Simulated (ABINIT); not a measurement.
# ZrC (Fm-3m) in ABINIT: further runs, part 2 of 2

ABINIT 10.8.3 (patched build). The steps go on from the part before.

## Step 5: Single point, LDA (cell relaxed)

Contents of run.abi:

```
# Pseudopotentials
pp_dirpath "./"
pseudos "Zr.upf, C.upf"

# Structure
acell 6.2047966286 6.2047966286 6.2047966286
rprim
     0.0000000000     0.7071067812     0.7071067812
     0.7071067812     0.0000000000     0.7071067812
     0.7071067812     0.7071067812     0.0000000000
ntypat 2
znucl 40 6
natom 2
typat 1 2
xred
     0.5000000000     0.5000000000     0.5000000000
     0.0000000000     0.0000000000     0.0000000000
chkprim 0
chksymtnons 0
tolsym 1.0e-6

# Plane-wave basis
ecut 1115.666836 eV

# k points
kptopt 1
ngkpt 8 8 8
nshiftk 1
shiftk 0.0 0.0 0.0

# Exchange and correlation
ixc 7

# Bands and occupations
nband 12
occopt 3
tsmear 0.05 eV

# SCF cycle
nstep 100
tolvrs 1.0e-10

# Output
iomode 3
prtwf 0
prteig 0
prtebands 0
prtden 1
prtvha 1
prtvclmb 1
prtpot 1
prtelf 1
```

Potentials or basis: PseudoDojo NC SR LDA v0.4.1 standard.

Command:

```sh
$ mpirun --bind-to none -np 4 abinit run.abi > log 2>&1
```

run.abo:

```text
.Version 10.8.3 of ABINIT
 Symmetries : space group Fm -3 m (#225); Bravais cF (face-center cubic)
================================================================================
 Values of the parameters that define the memory need of the present run
     intxc =       0    ionmov =       0      iscf =       7    lmnmax =       6
     lnmax =       6     mgfft =      36  mpssoang =       3    mqgrid =    3001
     natom =       2  nloc_mem =       1    nspden =       1   nspinor =       1
    nsppol =       1      nsym =      48    n1xccc =    2501    ntypat =       2
    occopt =       3   xclevel =       1
       mpw =        2148          nfft =       46656          nkpt =          29
================================================================================
================================================================================

--------------------------------------------------------------------------------
------------- Echo of variables that govern the present computation ------------
--------------------------------------------------------------------------------
 -outvars: echo values of preprocessed input variables --------
            acell      6.2047966286E+00  6.2047966286E+00  6.2047966286E+00 Bohr
              amu      9.12240000E+01  1.20110000E+01
          chkprim           0
      chksymtnons           0
             ecut      4.10000000E+01 Hartree
              ixc           7
         kptrlatt        8    0    0      0    8    0      0    0    8
          kptrlen      4.96383730E+01
            natom           2
            nband          12
            ngfft          36      36      36
             nkpt          29
            nstep         100
             nsym          48
           ntypat           2
           occopt           3
        prtebands           0
           prteig           0
           prtelf           1
           prtpot           1
         prtvclmb           1
           prtvha           1
            prtwf           0
            rprim      0.0000000000E+00  7.0710678120E-01  7.0710678120E-01
                       7.0710678120E-01  0.0000000000E+00  7.0710678120E-01
                       7.0710678120E-01  7.0710678120E-01  0.0000000000E+00
          spgroup         225
           tolsym      1.00000000E-06
           tolvrs      1.00000000E-10
           tsmear      1.83746611E-03 Hartree
            typat      1  2
           xangst      2.3217405485E+00  2.3217405485E+00  2.3217405485E+00
                       0.0000000000E+00  0.0000000000E+00  0.0000000000E+00
            xcart      4.3874537720E+00  4.3874537720E+00  4.3874537720E+00
                       0.0000000000E+00  0.0000000000E+00  0.0000000000E+00
             xred      5.0000000000E-01  5.0000000000E-01  5.0000000000E-01
                       0.0000000000E+00  0.0000000000E+00  0.0000000000E+00
            znucl       40.00000    6.00000

================================================================================

 chkinp: Checking input parameters for consistency.

================================================================================
== DATASET  1 ==================================================================

--- !DatasetInfo
iteration_state: {dtset: 1, }
dimensions: {natom: 2, nkpt: 29, mband: 12, nsppol: 1, nspinor: 1, nspden: 1, mpw: 2148, }
cutoff_energies: {ecut:  41.0, pawecutdg:  -1.0, }
electrons: {nelect:   1.60000000E+01, charge:   0.00000000E+00, occopt:   3.00000000E+00, tsmear:   1.83746611E-03, }
meta: {optdriver: 0, ionmov: 0, optcell: 0, iscf: 7, paral_kgb: 0, }
...

 Exchange-correlation functional for the present dataset will be:
  LDA: Perdew-Wang 92 LSD fit to Ceperley-Alder data - ixc=7
  J.P.Perdew and Y.Wang, PRB 45, 13244 (1992)
[... 63 lines left out ...]
  sigma(3 3)=  2.29375380E-06  sigma(2 1)=  0.00000000E+00

--- !ResultsGS
iteration_state: {dtset: 1, }
comment   : Summary of ground state results
lattice_vectors:
- [  0.0000000,   4.3874538,   4.3874538, ]
- [  4.3874538,   0.0000000,   4.3874538, ]
- [  4.3874538,   4.3874538,   0.0000000, ]
lattice_lengths: [   6.20480,    6.20480,    6.20480, ]
lattice_angles: [ 60.000,  60.000,  60.000, ] # degrees, (23, 13, 12)
lattice_volume:   1.6891478E+02
convergence: {deltae:  8.455E-13, res2:  7.018E-12, residm:  1.934E-05, diffor: null, }
etotal    :  -5.67856111E+01
entropy   :   0.00000000E+00
fermie    :   4.24009193E-01
cartesian_stress_tensor: # hartree/bohr^3
- [  2.29375380E-06,   0.00000000E+00,   0.00000000E+00, ]
- [  0.00000000E+00,   2.29375380E-06,   0.00000000E+00, ]
- [  0.00000000E+00,   0.00000000E+00,   2.29375380E-06, ]
pressure_GPa:  -6.7485E-02
xred      :
- [  5.0000E-01,   5.0000E-01,   5.0000E-01, Zr]
- [  0.0000E+00,   0.0000E+00,   0.0000E+00,  C]
cartesian_forces: # hartree/bohr
- [ -0.00000000E+00,  -0.00000000E+00,  -0.00000000E+00, ]
- [ -0.00000000E+00,  -0.00000000E+00,  -0.00000000E+00, ]
force_length_stats: {min:   0.00000000E+00, max:   0.00000000E+00, mean:   0.00000000E+00, }
...

 Integrated electronic density in atomic spheres:
 ------------------------------------------------
 Atom  Sphere_radius  Integrated_density
    1        2.00000          8.40051851
    2        2.00000          3.84471686
================================================================================

 ----iterations are completed or convergence reached----

 Mean square residual over all n,k,spin=   12.515E-08; max=  19.342E-06
 reduced coordinates (array xred) for    2 atoms
       0.500000000000      0.500000000000      0.500000000000
       0.000000000000      0.000000000000      0.000000000000
 rms dE/dt=  0.0000E+00; max dE/dt=  0.0000E+00; dE/dt below (all hartree)
    1       0.000000000000      0.000000000000      0.000000000000
    2       0.000000000000      0.000000000000      0.000000000000

 cartesian coordinates (angstrom) at end:
    1      2.32174054848415     2.32174054848415     2.32174054848415
    2      0.00000000000000     0.00000000000000     0.00000000000000

 cartesian forces (hartree/bohr) at end:
    1     -0.00000000000000    -0.00000000000000    -0.00000000000000
    2     -0.00000000000000    -0.00000000000000    -0.00000000000000
 frms,max,avg= 0.0000000E+00 0.0000000E+00   0.000E+00  0.000E+00  0.000E+00 h/b

 cartesian forces (eV/Angstrom) at end:
    1     -0.00000000000000    -0.00000000000000    -0.00000000000000
    2     -0.00000000000000    -0.00000000000000    -0.00000000000000
 frms,max,avg= 0.0000000E+00 0.0000000E+00   0.000E+00  0.000E+00  0.000E+00 e/A
 length scales=  6.204796628600  6.204796628600  6.204796628600 bohr
              =  3.283436971915  3.283436971915  3.283436971915 angstroms
 Fermi (or HOMO) energy (hartree) =   0.42401   Average Vxc (hartree)=  -0.47192
 Eigenvalues (hartree) for nkpt=  29  k points:
 kpt#   1, nband= 12, wtk=  0.00195, kpt=  0.0000  0.0000  0.0000 (reduced coord)
  -1.33199   -0.51378   -0.51378   -0.51378    0.01025    0.46109    0.46109    0.46109
   0.46426    0.46426    0.46426    0.53262
      occupation numbers for kpt#   1
   2.00000    2.00000    2.00000    2.00000    2.00000    0.00000    0.00000    0.00000
   0.00000    0.00000    0.00000    0.00000
 prteigrs : prtvol=0 or 1, do not print more k-points.

--- !EnergyTerms
iteration_state     : {dtset: 1, }
comment             : Components of total free energy in Hartree
kinetic             :  1.84807928022226E+01
hartree             :  6.10736571851097E+00
xc                  : -1.21627046474240E+01
Ewald energy        : -4.77607475971156E+01
psp_core            :  2.20003805199649E+00
local_psp           : -2.87089005475148E+01
non_local_psp       :  5.05865000242316E+00
internal            : -5.67855062169012E+01
'-kT*entropy'       : -1.04905238648872E-04
total_energy        : -5.67856111221398E+01
total_energy_eV     : -1.54521519745862E+03
band_energy         : -3.66286630211764E+00
...

 Cartesian components of stress tensor (hartree/bohr^3)
  sigma(1 1)=  2.29375380E-06  sigma(3 2)=  0.00000000E+00
  sigma(2 2)=  2.29375380E-06  sigma(3 1)=  0.00000000E+00
  sigma(3 3)=  2.29375380E-06  sigma(2 1)=  0.00000000E+00

-Cartesian components of stress tensor (GPa)         [Pressure= -6.7485E-02 GPa]
- sigma(1 1)=  6.74845666E-02  sigma(3 2)=  0.00000000E+00
- sigma(2 2)=  6.74845666E-02  sigma(3 1)=  0.00000000E+00
- sigma(3 3)=  6.74845666E-02  sigma(2 1)=  0.00000000E+00

== END DATASET(S) ==============================================================
================================================================================

 -outvars: echo values of variables after computation  --------
            acell      6.2047966286E+00  6.2047966286E+00  6.2047966286E+00 Bohr
           etotal     -5.6785611122E+01
            fcart     -0.0000000000E+00 -0.0000000000E+00 -0.0000000000E+00
                      -0.0000000000E+00 -0.0000000000E+00 -0.0000000000E+00
            rprim      0.0000000000E+00  7.0710678120E-01  7.0710678120E-01
                       7.0710678120E-01  0.0000000000E+00  7.0710678120E-01
                       7.0710678120E-01  7.0710678120E-01  0.0000000000E+00
           strten      2.2937537974E-06  2.2937537974E-06  2.2937537974E-06
                       0.0000000000E+00  0.0000000000E+00  0.0000000000E+00
           xangst      2.3217405485E+00  2.3217405485E+00  2.3217405485E+00
                       0.0000000000E+00  0.0000000000E+00  0.0000000000E+00
             xred      5.0000000000E-01  5.0000000000E-01  5.0000000000E-01
                       0.0000000000E+00  0.0000000000E+00  0.0000000000E+00
 Calculation completed.
```

Hardware: 4 MPI ranks of Arm Neoverse V2, shared host.

Results:

| Quantity | Value |
| --- | --- |
| Free energy | -1545.2152 eV |
| Pressure | -0.1 GPa |
| Band gap on the k mesh | none (metal or under the smearing width) |
| Valence electrons inside the program's atomic spheres | Zr 8.40; C 3.84 |

## Step 6: Summary

```tsv
task	level	potentials or basis	cell	cutoff (eV)	cell freedom (optcell)	optimiser (ionmov)	cutoff smearing ecutsm (Ha)	force stop (Ha/bohr)	gap on the mesh (eV)	pressure (GPa)
single point	PBE	PseudoDojo NC SR PBE v0.4.1 standard	as given	844	-	-	-	-	none	-
relaxation of cell and atoms	LDA	PseudoDojo NC SR LDA v0.4.1 standard	relaxed	1116	2	2	0.5	2e-05	none	0.0
single point	LDA	PseudoDojo NC SR LDA v0.4.1 standard	cell relaxed	1116	-	-	-	-	none	-0.1
```

Alike in all rows: no spin polarisation; k mesh 8 × 8 × 8; smearing fermi-dirac 0.05 eV.

Total energies depend on the potentials used, so only differences within one code and one set of settings carry meaning.
